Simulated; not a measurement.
Input of a run:

The input input.yaml:

```yaml
crystal:
  lattice:
    - [0.0, 3.0125, 3.0125]
    - [3.0125, 0.0, 3.0125]
    - [3.0125, 3.0125, 0.0]
  atoms:
    - { symbol: La, position: [0.0, 0.0, 0.0] }
    - { symbol: P, position: [0.5, 0.5, 0.5] }
kpoints:
  mp_grid: { grid: [8, 8, 8] }
scf:
  occupations: { method: gaussian, width: 0.023 }
hamiltonian:
  xc: pbe
  pseudopotentials: { kind: all_electron, lapw: { basis_error: 0.001 } }
output:
  forces: true
  stress: true
  eigenvalues: true
```

Potentials or basis: all-electron LAPW, scalar-relativistic.

The run is started by

```console
$ dft run input.yaml --threads 2 --pin off --max-ram 6144MiB --backend cpu --events-out ev --progress --plain --runs-dir out
```

**Question.** Estimate the pressure.

**Answer.** 1.1 GPa.

Spin-orbit coupling is left out, which matters for the levels of La.

Time and hardware: the PBE single point behind this (2 atoms in its input) took 1.6 s on 2 threads of Intel Xeon 6975P-C (Granite Rapids), with a peak memory of 0.31 GiB. The host was shared with other jobs. The program was a development build.
